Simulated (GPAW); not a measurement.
La3InN in GPAW: convergence with k mesh

Input of the first run (k mesh 1 × 1 × 1); the others differ in this setting and in those tied to it:

File run.py:

```python
from ase.dft.bandgap import bandgap
from ase.io import read, write
from ase.units import GPa
from gpaw import GPAW, PW

atoms = read('POSCAR')

calc = GPAW(mode=PW(800),
            xc='PBE',
            kpts={'size': (1, 1, 1), 'gamma': True},
            occupations={'name': 'fermi-dirac', 'width': 0.05},
            nbands=53,
            convergence={'density': 1e-05, 'energy': 1e-05},
            maxiter=100,
            txt='gpaw.txt')
atoms.calc = calc
energy = atoms.get_potential_energy()
forces = atoms.get_forces()
stress = atoms.get_stress()
calc.write('gs.gpw')
write('result.traj', atoms)
print(f'Energy: {energy:.6f} eV')
print('Forces (eV/A):')
print(forces.round(4))
print('Stress (GPa):', (stress / GPa).round(3))
print('Fermi level:', round(calc.get_fermi_level(), 4), 'eV')
print(f'Gap: {bandgap(calc)[0]:.4f} eV, direct: {bandgap(calc, direct=True)[0]:.4f} eV')
```

The input POSCAR:

```
La3InN
1.0
    5.1275000000      0.0000000000      0.0000000000
    0.0000000000      5.1275000000      0.0000000000
    0.0000000000      0.0000000000      5.1275000000
La In N
3 1 1
Direct
    0.5000000000      0.0000000000      0.5000000000
    0.0000000000      0.5000000000      0.5000000000
    0.5000000000      0.5000000000      0.0000000000
    0.0000000000      0.0000000000      0.0000000000
    0.5000000000      0.5000000000      0.5000000000
```

Potentials or basis: GPAW PAW data sets (gpaw-data 1.2.1), pw.

The run is started by

```console
$ OMP_NUM_THREADS=1 python run.py
```

Hardware: 1 thread of INTEL(R) XEON(R) PLATINUM 8581C CPU @ 2.30GHz (Emerald Rapids), on a shared host.

```tsv
k mesh	energy less the tightest run, at zero smearing (meV/atom)	pressure (GPa)	SCF cycles	CPU time (s)	peak memory (GiB)
1 × 1 × 1	1790.11	-1.10	35	30	0.27
2 × 2 × 2	26.59	-0.13	14	35	0.31
3 × 3 × 3	2.06	0.72	13	34	0.31
4 × 4 × 4	2.46	0.53	14	73	0.35
5 × 5 × 5	1.70	0.61	14	73	0.35
6 × 6 × 6	2.07	0.51	13	130	0.41
7 × 7 × 7	0.00	0.50	13	140	0.41
```

Against the tightest run, the pressure stays within 0.1 GPa from 6 × 6 × 6 on. Not settled before the last step: the energy (to 1 meV/atom). Meshes of other sizes hit other points, so gaps and Fermi surfaces needn't settle smoothly. The tightest run that finished is the yardstick and may itself not be fully converged.

Caveat, for the tightest run too: one-centre terms of the f shell are cut off. Spin-orbit coupling is left out, which matters for the levels of La.
